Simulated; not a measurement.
TiRh3: single point with PBEsol

The system is TiRh3.

```xyz
4
Lattice="3.8220 0.0000 0.0000 0.0000 3.8220 0.0000 0.0000 0.0000 3.8220" Properties=species:S:1:pos:R:3 pbc="T T T"
Rh    1.9110    1.9110    0.0000
Rh    1.9110    0.0000    1.9110
Rh    0.0000    1.9110    1.9110
Ti    0.0000    0.0000    0.0000
```

```
Program             : unnamed code
Task                : single point
Functional          : PBEsol
Potentials or basis : all-electron LAPW, scalar-relativistic
Cutoff              : 274 eV (chosen from the basis error)
Basis error allowed : 0.001 eV/atom
k mesh              : 7 × 7 × 7
Occupations         : fermi-dirac, width 0.05 eV
Spin                : no spin polarisation
```

```yaml
Pressure: -4.3 GPa
Band_gap_on_the_k_mesh: none (metal or under the smearing width)
```

Levels at points of the mesh, in eV from the Fermi level:
```csv
k point,band 44,band 45,band 46,band 47,band 48,band 49
"(0.00, 0.00, 0.00)",0.86,1.33,1.33,1.33,2.70,2.70
```

It took 18 s on 2 threads of Arm Neoverse V1 (shared host), peak memory 0.46 GiB.
